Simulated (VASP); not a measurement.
# NiO2 (R-3m) in VASP: single point with revPBE+D3(BJ)+U

Aim: the single point of NiO2 with revPBE+D3(BJ)+U.

All numbers are computed with VASP 6.6.1; they aren't measurements. Logs are shortened: lines on timing, memory, paths and dates and some standing lists are left out, and cuts for length are marked.

### 1 The structure

It takes space group R-3m (No. 166, trigonal). Conventional cell: a = 2.687 Å, b = 2.687 Å, c = 20.050 Å, α = 90.00°, β = 90.00°, γ = 120.00°. Around Ni (site symmetry -3m) lie 6 O at 1.80 Å. Around O (site symmetry 3m) lie 3 Ni at 1.80 Å.

The cell comes from a database or a generator and needn't be the stable form of this composition.

### 2 Single point, revPBE+D3(BJ)+U, collinear spin, typed start

Contents of INCAR:

```
SYSTEM = NiO2
PREC     = Accurate       ! precision mode
ENCUT    = 520            ! plane-wave cutoff, eV
EDIFF    = 1E-7           ! SCF threshold, eV
ISMEAR   = 1              ! smearing method
SIGMA    = 0.05           ! smearing width, eV
LREAL    = .False.        ! projectors in reciprocal space
LASPH    = .True.         ! aspherical terms in the spheres
NELM     = 150            ! most SCF steps
ALGO     = Normal         ! electronic algorithm
ISIF     = 2              ! what is computed and relaxed
LWAVE    = .False.        ! write WAVECAR
LCHARG   = .True.         ! write CHGCAR
ISPIN    = 2              ! spin polarisation
MAGMOM   = 1 0 0          ! initial moments
LORBIT   = 11             ! projections on sites
LMAXMIX  = 4              ! l up to which the mixer works
LDAU     = .True.         ! DFT+U
LDAUTYPE = 2            
LDAUL    = 2 -1           ! shell
LDAUU    = 6 0            ! U, eV
LDAUJ    = 0 0          
LDAUPRINT= 1            
GGA      = RE             ! functional
IVDW     = 12             ! dispersion correction
LELF     = .True.         ! ELF
LVHAR    = .True.       
NBANDS   = 22             ! bands
```

Contents of KPOINTS:

```
regular mesh
0
Gamma
  11 11 11
  0 0 0
```

Contents of POSCAR:

```
NiO2
1.0
    1.3436376483      0.7757495579      6.6833548765
   -1.3436376483      0.7757495579      6.6833548765
    0.0000000000     -1.5514991159      6.6833548765
Ni O
1 2
Direct
    0.0000000000      0.0000000000      0.0000000000
    0.3787890000      0.3787890000      0.3787890000
    0.6212110000      0.6212110000      0.6212110000
```

Potentials or basis: VASP PAW PBE potentials, release 64 (Ni, O).

On the command line:

```sh
$ cat potpaw_PBE.64/Ni/POTCAR potpaw_PBE.64/O/POTCAR > POTCAR
$ mpirun -np 1 vasp_std > vasp.out
```

OUTCAR:

```text
SYSTEM = NiO2
   PREC = Accurate
   ENCUT = 520
   EDIFF = 1E-7
   ISMEAR = 1
   LREAL = .False.
   LASPH = .True.
   NELM = 150
   ISIF = 2
   ISPIN = 2
   LORBIT = 11
   GGA = RE
   IVDW = 12
 IVDW          = 12

 ion  position               nearest neighbor table
   1  0.000  0.000  0.000-   3 1.80   2 1.80   3 1.80   3 1.80   2 1.80   2 1.80
   2  0.379  0.379  0.379-   1 1.80   1 1.80   1 1.80
   3  0.621  0.621  0.621-   1 1.80   1 1.80   1 1.80

  LATTYP: Found a trigonal (rhomboedric) cell.
 ALAT       =     6.8610773142
 COS(alpha) =     0.9232974685

  Lattice vectors:

 A1 = (   1.3436376483,   0.7757495579,   6.6833548765)
 A2 = (  -1.3436376483,   0.7757495579,   6.6833548765)
 A3 = (   0.0000000000,  -1.5514991159,   6.6833548765)

Analysis of symmetry for initial positions (statically):
=====================================================================
 Subroutine PRICEL returns:
 Original cell was already a primitive cell.

 Routine SETGRP: Setting up the symmetry group for a
 trigonal (rhombohedral) supercell.

 Subroutine GETGRP returns: Found 12 space group operations
 (whereof 12 operations were pure point group operations)
 out of a pool of 12 trial point group operations.

The static configuration has the point symmetry D_3d.

Analysis of symmetry for dynamics (positions and initial velocities):
=====================================================================
 Subroutine PRICEL returns:
 Original cell was already a primitive cell.

 Routine SETGRP: Setting up the symmetry group for a
 trigonal (rhombohedral) supercell.

 Subroutine GETGRP returns: Found 12 space group operations
 (whereof 12 operations were pure point group operations)
 out of a pool of 12 trial point group operations.

The dynamic configuration has the point symmetry D_3d.

Analysis of structural, dynamic, and magnetic symmetry:
=====================================================================
 Subroutine PRICEL returns:
 Original cell was already a primitive cell.

 Routine SETGRP: Setting up the symmetry group for a
 trigonal (rhombohedral) supercell.

 Subroutine GETGRP returns: Found 12 space group operations
 (whereof 12 operations were pure point group operations)
 out of a pool of 12 trial point group operations.

The overall configuration has the point symmetry D_3d.

 Subroutine INISYM returns: Found 12 space group operations
 (whereof 12 operations are pure point group operations),
 and found     1 'primitive' translations

----------------------------------------------------------------------------------------

                                     Primitive cell

  volume of cell :      41.7974

  direct lattice vectors                    reciprocal lattice vectors
     1.343637648  0.775749558  6.683354877     0.372124137  0.214845971  0.049875151
    -1.343637648  0.775749558  6.683354877    -0.372124137  0.214845971  0.049875151
     0.000000000 -1.551499116  6.683354877     0.000000000 -0.429691941  0.049875151

  length of vectors
     6.861077314  6.861077314  6.861077314     0.432576808  0.432576808  0.432576808

  position of ions in fractional coordinates (direct lattice)
     0.000000000  0.000000000  0.000000000
     0.378789000  0.378789000  0.378789000
     0.621211000  0.621211000  0.621211000

  ion indices of the primitive-cell ions
   primitive index   ion index
                 1           1
                 2           2
                 3           3

----------------------------------------------------------------------------------------

 KPOINTS: regular mesh

Automatic generation of k-mesh.
 Grid dimensions read from file:
 generate k-points for:   11   11   11

 Generating k-lattice:

[... 72 lines left out ...]
   NELECT =      22.0000    total number of electrons
   NUPDOWN=      -1.0000    fix difference up-down
   EMIN   =  10.00;   EMAX   =-10.00  energy-range for DOS
   EFERMI =   0.00;   METHOD = LEGACY
   ISMEAR =     1;   SIGMA  =   0.05  broadening in eV -4-tet -1-fermi 0-gaus
   EFERMI_NEDOS =   21; number of points for ismear=-14 and -15
   IALGO  =     38    algorithm
   IMIX   =      4    mixing-type and parameters
     AMIX     =   0.40;   BMIX     =  1.00
     AMIX_MAG =   1.60;   BMIX_MAG =  1.00
  volume/ion in A,a.u.               =      13.93        94.02
  Fermi-wavevector in a.u.,A,eV,Ry     =   1.321800  2.497841 23.771507  1.747156
  Thomas-Fermi vector in A             =   2.451528
   LORBIT       =     11    0 simple, 1 ext, 2 COOP (PROOUT), +10 PAW based schemes
 LDA+U is selected, type is set to LDAUTYPE =  2
   angular momentum for each species LDAUL =     2   -1
   U (eV)           for each species LDAUU =   6.0  0.0
   J (eV)           for each species LDAUJ =   0.0  0.0
   GGA     = RE    functional components
   LHFCALC =     F    Hartree Fock is set to
   AEXX    =    0.0000 exact exchange contribution
   IVDW    =    12    specifies the selected vdW correction
   LEPSILON=     F    determine dielectric tensor
   LRPA    =     F    only Hartree local field effects (RPA)
 spin polarized calculation
 Methfessel and Paxton  Order N= 1 SIGMA  =   0.05
  energy-cutoff  :      520.00
  volume of cell :       41.80
 maximum number of plane-waves:      1145
 NGX is ok and might be reduce to    54
   NGX = 25   NGY = 25   NGZ = 25

 number of electron      21.9999995 magnetization       0.0116293

atom =   1  type =  1  l = 2

 onsite density matrix

spin component  1

  0.8679 -0.0000 -0.0000  0.1802 -0.0000
 -0.0000  0.7731 -0.0000  0.0000  0.1802
 -0.0000 -0.0000  1.0016  0.0000 -0.0000
  0.1802  0.0000  0.0000  0.7731 -0.0000
 -0.0000  0.1802 -0.0000 -0.0000  0.8679

spin component  2

  0.8677 -0.0000 -0.0000  0.1806 -0.0000
 -0.0000  0.7725 -0.0000  0.0000  0.1806
 -0.0000 -0.0000  1.0015  0.0000 -0.0000
  0.1806  0.0000  0.0000  0.7725 -0.0000
 -0.0000  0.1806 -0.0000 -0.0000  0.8677

 occupancies and eigenvectors

  o =  0.6334  v =  0.0000  0.0000  0.0000  0.0000  0.0000  0.0000  0.7921 -0.0000 -0.0000 -0.6104      0.0000  0.0000  0.0000  0.0000  0.0000  0.0000  0.0000  0.0000  0.0000  0.0000
  o =  0.6334  v =  0.0000  0.0000  0.0000  0.0000  0.0000  0.6104  0.0000  0.0000 -0.7921  0.0000      0.0000  0.0000  0.0000  0.0000  0.0000  0.0000  0.0000  0.0000  0.0000  0.0000
  o =  0.6342  v =  0.0000  0.7920 -0.0000 -0.0000 -0.6106  0.0000  0.0000  0.0000  0.0000  0.0000      0.0000  0.0000  0.0000  0.0000  0.0000  0.0000  0.0000  0.0000  0.0000  0.0000
  o =  0.6342  v =  0.6106  0.0000  0.0000 -0.7920  0.0000  0.0000  0.0000  0.0000  0.0000  0.0000      0.0000  0.0000  0.0000  0.0000  0.0000  0.0000  0.0000  0.0000  0.0000  0.0000
  o =  1.0015  v =  0.0000  0.0000  0.0000  0.0000  0.0000  0.0000  0.0000  1.0000  0.0000  0.0000      0.0000  0.0000  0.0000  0.0000  0.0000  0.0000  0.0000  0.0000  0.0000  0.0000
  o =  1.0016  v =  0.0000  0.0000  1.0000  0.0000  0.0000  0.0000  0.0000  0.0000  0.0000  0.0000      0.0000  0.0000  0.0000  0.0000  0.0000  0.0000  0.0000  0.0000  0.0000  0.0000
  o =  1.0069  v =  0.0000  0.0000  0.0000  0.0000  0.0000 -0.7921  0.0000  0.0000 -0.6104  0.0000      0.0000  0.0000  0.0000  0.0000  0.0000  0.0000  0.0000  0.0000  0.0000  0.0000
  o =  1.0069  v =  0.0000  0.0000  0.0000  0.0000  0.0000  0.0000 -0.6104  0.0000 -0.0000 -0.7921      0.0000  0.0000  0.0000  0.0000  0.0000  0.0000  0.0000  0.0000  0.0000  0.0000
  o =  1.0069  v = -0.7920  0.0000  0.0000 -0.6106  0.0000  0.0000  0.0000  0.0000  0.0000  0.0000      0.0000  0.0000  0.0000  0.0000  0.0000  0.0000  0.0000  0.0000  0.0000  0.0000
  o =  1.0069  v =  0.0000 -0.6106  0.0000 -0.0000 -0.7920  0.0000  0.0000  0.0000  0.0000  0.0000      0.0000  0.0000  0.0000  0.0000  0.0000  0.0000  0.0000  0.0000  0.0000  0.0000

 number of electron      21.9999995 magnetization      -0.0017135

 Free energy of the ion-electron system (eV)
  ---------------------------------------------------
  ext. energy  EPLUGINS =         0.00000000
  ---------------------------------------------------
  free energy    TOTEN  =       -13.00635027 eV

  energy without entropy =      -13.00684123  energy(sigma->0) =      -13.00651393

 E-fermi :  -0.7402     XC(G=0):  -8.2700

 val. band max:       -0.7662863896   @ k =  -0.0909   0.1818   0.0909
 cond. band min:       1.3091967565   @ k =   0.3636   0.3636   0.0909
 fundamental gap:      2.0754831461
 Fermi energy:        -0.7401728431

 spin component 1

 k-point     1 :       0.0000    0.0000    0.0000
  band No.  band energies     occupation
      1     -20.4093      1.00000
      2     -17.6107      1.00000
      3      -7.2194      1.00000
      4      -6.7788      1.00000
      5      -6.7788      1.00000
      6      -4.3127      1.00000
[... 1193 lines left out ...]
     21      21.8572      0.00000
     22      22.3723      0.00000

 [... further k-points ...]

------------------------ aborting loop because EDIFF is reached ----------------------------------------

 Edisp (eV)   -0.77797

 E8    (eV) :    -0.4946

  FORCE on cell =-STRESS in cart. coord.  units (eV):
  Direction    XX          YY          ZZ          XY          YZ          ZX
  --------------------------------------------------------------------------------------
  -------------------------------------------------------------------------------------
  Total       3.98758     3.98758     2.71385     0.00000    -0.00000     0.00000
  in kB     152.85180   152.85180   104.02713     0.00000    -0.00000     0.00000
  external pressure =      136.58 kB  Pullay stress =        0.00 kB

 VOLUME and BASIS-vectors are now :
 -----------------------------------------------------------------------------
  energy-cutoff  :      520.00
  volume of cell :       41.80
      direct lattice vectors                 reciprocal lattice vectors
     1.343637648  0.775749558  6.683354877     0.372124137  0.214845971  0.049875151
    -1.343637648  0.775749558  6.683354877    -0.372124137  0.214845971  0.049875151
     0.000000000 -1.551499116  6.683354877     0.000000000 -0.429691941  0.049875151

 POSITION                                       TOTAL-FORCE (eV/Angst)
 -----------------------------------------------------------------------------------
      0.00000      0.00000      0.00000         0.000000      0.000000      0.000000
      0.00000     -0.00000      7.59474         0.000000     -0.000000      1.631650
      0.00000     -0.00000     12.45532         0.000000      0.000000     -1.631650
 -----------------------------------------------------------------------------------
    total drift:                                0.000000     -0.000000      0.000000

  FREE ENERGIE OF THE ION-ELECTRON SYSTEM (eV)
  ---------------------------------------------------
  free  energy   TOTEN  =       -13.7843238793 eV

  energy  without entropy=      -13.7848148363  energy(sigma->0) =      -13.78448753

 total charge

# of ion       s       p       d       tot
------------------------------------------
    1        0.571   0.994   8.518  10.082
    2        1.598   3.390   0.000   4.988
    3        1.598   3.390   0.000   4.988
--------------------------------------------------
tot          3.766   7.774   8.518  20.058

 magnetization (x)

# of ion       s       p       d       tot
------------------------------------------
    1        0.000   0.000   0.001   0.001
    2        0.000  -0.001   0.000  -0.001
    3        0.000  -0.001   0.000  -0.001
--------------------------------------------------
tot          0.000  -0.003   0.001  -0.001
```

It took 20 min on 1 thread of AMD EPYC 9R45 (Zen 5), shared host; peak memory 0.58 GiB.

What came out:

| Quantity | Value |
| --- | --- |
| Free energy | -13.7843 eV |
| Pressure | 13.7 GPa |
| Largest force | 1.632 eV/Å |
| Band gap on the k mesh | 2.08 eV, indirect (least direct gap 2.19 eV) |
| Net moment | 0.00 μB per cell |
| Valence electrons inside the program's atomic spheres | Ni 10.08; O 4.99 |
| Dispersion energy per atom | -0.259 eV |

Forces in eV/Å, atoms in the order of the input:
```
Ni   0.000  0.000  0.000
O    0.000  0.000  1.632
O    0.000  0.000 -1.632
```

Stress tensor (GPa, compression positive):
```
15.29  0.00  0.00
 0.00 15.29  0.00
 0.00  0.00 10.40
```

Levels at points of the mesh, in eV from the valence-band top:
Spin up:
| k point | band 9 | band 10 | band 11 | band 12 | band 13 | band 14 |
| --- | --- | --- | --- | --- | --- | --- |
| (0.00, 0.00, 0.00) | -0.71 | -0.23 | -0.23 | 3.35 | 3.35 | 7.85 |
Spin down:
```
           k point  band 9  band 10  band 11  band 12  band 13  band 14
(0.00, 0.00, 0.00)   -0.72    -0.23    -0.23     3.35     3.35     7.86
```

Eigenvalues of the final occupation matrices:
```csv
site,spin,trace,eigenvalues
site 1 d,1,4.28,0.63 0.63 1.00 1.01 1.01
site 1 d,2,4.28,0.63 0.63 1.00 1.01 1.01
```

Caveat: the PAW data sets were made with another functional, which shifts forces and pressure a little; an odd mesh through Γ misses points on the zone boundary, where band edges often lie.
